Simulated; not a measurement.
The system is Ca2AsI.

```
CELL_PARAMETERS angstrom
2.19850 1.26930 7.43000
-2.19850 1.26930 7.43000
0.00000 -2.53861 7.43000
ATOMIC_POSITIONS crystal
I 0.00000 0.00000 0.00000
As 0.50000 0.50000 0.50000
Ca 0.76870 0.76870 0.76870
Ca 0.23130 0.23130 0.23130
```

* Program: an electronic-structure code
* Task: relaxation of cell and atoms
* Functional: PBE
* Dispersion: D3(BJ)
* Potentials or basis: built-in PAW
* Cutoff: 420 eV (not typed: the program's choice for these potentials)
* k mesh: 7 × 7 × 7
* Occupations: fermi-dirac, width 0.05 eV
* Spin: no spin polarisation

At the start: volume 31.10 Å³/atom.

Task: Where does the relaxation end?

Result: It ends after 5 steps and the volume is 29.71 Å³/atom (-4.5 %); space group R-3m (No. 166, to 0.05 Å).

The path:
```
step  energy change (eV)  largest force (eV/Å)  volume (Å³)
   1              0.0000                0.0030       124.40
   2             -0.0245                0.1213       119.47
   3             -0.0270                0.0003       118.91
   4             -0.0270                0.0011       118.85
   5             -0.0266                0.0011       118.85
```

Final structure:
```cif
data_structure
_symmetry_space_group_name_H-M 'P 1'
_symmetry_Int_Tables_number 1
_cell_length_a 7.7395
_cell_length_b 7.7395
_cell_length_c 7.7395
_cell_angle_alpha 32.477
_cell_angle_beta 32.477
_cell_angle_gamma 32.477
_cell_volume 118.85
loop_
_atom_site_label
_atom_site_type_symbol
_atom_site_fract_x
_atom_site_fract_y
_atom_site_fract_z
_atom_site_occupancy
I1 I 0.00000 0.00000 0.00000 1
As1 As 0.50000 0.50000 0.50000 1
Ca1 Ca 0.76777 0.76777 0.76777 1
Ca2 Ca 0.23223 0.23223 0.23223 1
```

Caveat: the plane-wave basis is chosen anew once the cell has moved, so the energies of steps on either side of that aren't comparable.

Time and hardware: the PBE+D3(BJ) cell relaxation behind this (4 atoms in its input) took 27 s of wall time on 2 threads of Intel Xeon Platinum 8375C (Ice Lake), with a peak memory of 0.56 GiB. The command was `dft run input.yaml --threads 2 --pin off --max-ram 5632MiB --backend cpu --events-out ev --progress --plain --runs-dir out`. The host was shared, and the program was a development build.
